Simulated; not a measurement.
## HCOOH on several surfaces: where does it stick?

Plane-wave DFT, PBE+D3(BJ), scalar-relativistic PAW potentials, cutoff 420 eV, no spin-orbit coupling; no spin polarisation. One HCOOH on the relaxed slab of each surface, relaxed from 2 to 3 starts; the lowest end is kept. E_ads counts from the clean slab and the free molecule, negative is bound, no zero-point or thermal terms.

```tsv
surface	area per molecule (Å²)	slab thickness (Å)
GaN (P6_3mc)(100), top plane GaN	33	6.5
GaAs (F-43m)(110), top plane GaAs closed with Cl	46	6.0
ZrN (Fm-3m)(111), top plane Zr	36	6.6
```

Problem. Order the surfaces by binding, and say what becomes of the molecule.

Solution.
```tsv
surface	E_ads (eV)	ends as	lowest atom over the slab (Å)
GaN (P6_3mc)(100), top plane GaN	-3.27	H + HCO₂	0.94
ZrN (Fm-3m)(111), top plane Zr	-2.73	one piece	1.62
GaAs (F-43m)(110), top plane GaAs closed with Cl	-0.27	one piece	1.38
```

Problem. What does that mean for selective growth or etching at 400 K?

Solution. Where it stays in one piece the residence time is τ = 10⁻¹³ s × exp(−E_ads/k_BT): ZrN (Fm-3m)(111), top plane Zr 10^21 s, GaAs (F-43m)(110), top plane GaAs closed with Cl 10^-10 s. Times of over a second mean that it doesn't desorb within a process step: it stays, reacts or is displaced. Where it came apart without a barrier in the relaxation, the energy is that of a reaction, and the way back is recombination. The spread of 3.00 eV between the strongest and the weakest surface is 87 k_BT, which favours GaN (P6_3mc)(100), top plane GaN. Selectivity in a process also hangs on barriers, coverage, defects and the groups that really cover the surface; few starts were tried, so lower ends can exist.

Slabs are thin, meshes coarse (errors of a tenth or two of an eV), and their faces ideal or simply closed, not reconstructed as in a reactor.

Cost: about 450 core-minutes for the runs cited, on Intel Xeon Platinum 8259CL (Skylake/Cascade Lake), Intel Xeon Processor @ 2.70GHz, Intel Xeon Platinum 8488C (Sapphire Rapids) (shared hosts).